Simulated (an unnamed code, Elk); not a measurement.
# Zr: a sweep of one setting

```yaml
crystal:
  lattice:
    - [0.00000, 2.25500, 2.25500]
    - [2.25500, 0.00000, 2.25500]
    - [2.25500, 2.25500, 0.00000]
  atoms:
    - { symbol: Zr, position: [0.00000, 0.00000, 0.00000] }
```

The cell is COD entry 1534901, as deposited and not checked against the literature; nothing was relaxed.

Sphere radii of the base run: Zr 2.60 bohr.

Computed with DFT, PBE, all-electron APW+lo, Dirac cores, scalar-relativistic bands in Elk 11.2.3 with local patches.

Sampling and basis: a Γ-centred 11×11×11 k mesh, Fermi–Dirac smearing of 0.0544 eV, R·Kmax = 8 on the mean sphere radius, lmax = 10, no spin polarisation; the unnamed code's LAPW agrees with Elk's plain run of this crystal in finding no gap (where the two part, Elk's levels and gaps are left out). One setting is then changed at a time.

| smearing | free energy less the base's (meV/atom) | Zr 1s below the Fermi level (eV) | charge in the sphere of Zr (e) | loops | basis size at Γ |
| --- | --- | --- | --- | --- | --- |
| Fermi–Dirac 0.0544 eV (base) | 0.0 | 17811.41 | 37.975 | 16 | 78 |
| Gaussian 0.0544 eV | ? | 17811.39 | 37.974 | 16 | 78 |
| Fermi–Dirac 0.136 eV | -33.5 | 17811.43 | 37.977 | 16 | 78 |
| Fermi–Dirac 0.272 eV | ? | 17811.39 | 37.980 | 16 | 78 |
| Fermi–Dirac 0.00544 eV | 4.8 | 17811.38 | 37.973 | 16 | 78 |

Task: What belongs in the row "Gaussian 0.0544 eV", column "free energy less the base's (meV/atom)"?

Result: 4.1.

Task: Fill in "free energy less the base's (meV/atom)" for the row "Fermi–Dirac 0.272 eV".

Result: -163.

Wall times: unnamed code, 7.2 s, on one thread (processor not recorded). The unnamed code was a development build.
